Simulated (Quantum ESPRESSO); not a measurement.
KNbO3:

```
Nb K O
1.0
     3.99600    0.00000    0.00000
     0.00000    3.99600    0.00000
     0.00000    0.00000    4.06300
Nb K O
1 1 3
Direct
  0.50000 0.50000 0.50000
  0.00000 0.00000 0.01800
  0.00000 0.50000 0.54000
  0.50000 0.00000 0.54000
  0.50000 0.50000 0.04400
```

Measurements of this composition are mostly on another form, of space group No. 38.

| Property | Result |
| --- | --- |
| Program | Quantum ESPRESSO 7.5 |
| Task | phonons |
| Functional | LDA |
| Potentials or basis | PseudoDojo 0.4.1 SR LDA standard |
| Cutoff | 1143 eV |
| Density cutoff | 4572 eV |
| k mesh | 4 × 4 × 4, shifted |
| Occupations | fermi-dirac, width 0.05 eV |
| Spin | no spin polarisation |
| Form of the LDA correlation | PW92 |
| Mixing beta | 0.5 |
| Most SCF iterations | 120 |
| SCF threshold | 1e-09 Ry |

The atoms were relaxed first, and the response was taken there.

```yaml
crystal:
  lattice:
    - [3.99600, 0.00000, 0.00000]
    - [0.00000, 3.99600, 0.00000]
    - [0.00000, 0.00000, 4.06300]
  atoms:
    - { symbol: Nb, position: [0.50000, 0.50000, 0.50479] }
    - { symbol: K, position: [0.00000, 0.00000, 0.01649] }
    - { symbol: O, position: [0.00000, 0.50000, 0.53793] }
    - { symbol: O, position: [0.50000, 0.00000, 0.53793] }
    - { symbol: O, position: [0.50000, 0.50000, 0.04487] }
```

The first run showed a gap, so the response started from a second, tighter run with fixed occupations.

Task: Where do the zone-centre optical modes lie?

Result: E at 127i cm⁻¹ (IR and Raman); A1 at 164 cm⁻¹ (IR and Raman); E at 167 cm⁻¹ (IR and Raman); B1 at 262 cm⁻¹ (Raman); E at 269 cm⁻¹ (IR and Raman); A1 at 274 cm⁻¹ (IR and Raman); E at 473 cm⁻¹ (IR and Raman); A1 at 553 cm⁻¹ (IR and Raman). Polar modes are given without the macroscopic field (transverse values). Imaginary frequencies mark an instability of this cell.

Optical modes at Γ, degenerate ones joined, polar ones without the macroscopic field:
```csv
cm⁻¹,components,symmetry,active in,"IR intensity, summed ((D/Å)²/amu)"
127i,2,E,IR and Raman,160.49
164,1,A1,IR and Raman,1.77
167,2,E,IR and Raman,2.72
262,1,B1,Raman,0.00
269,2,E,IR and Raman,0.45
274,1,A1,IR and Raman,31.91
473,2,E,IR and Raman,31.82
553,1,A1,IR and Raman,28.48
```

Caveat: some modes are imaginary; the cell is more than 3 GPa from zero pressure, which shifts response properties.

The LDA phonon run behind this took 13 min of wall time on one thread of Arm Neoverse V2. The host was shared, so the time is rough.
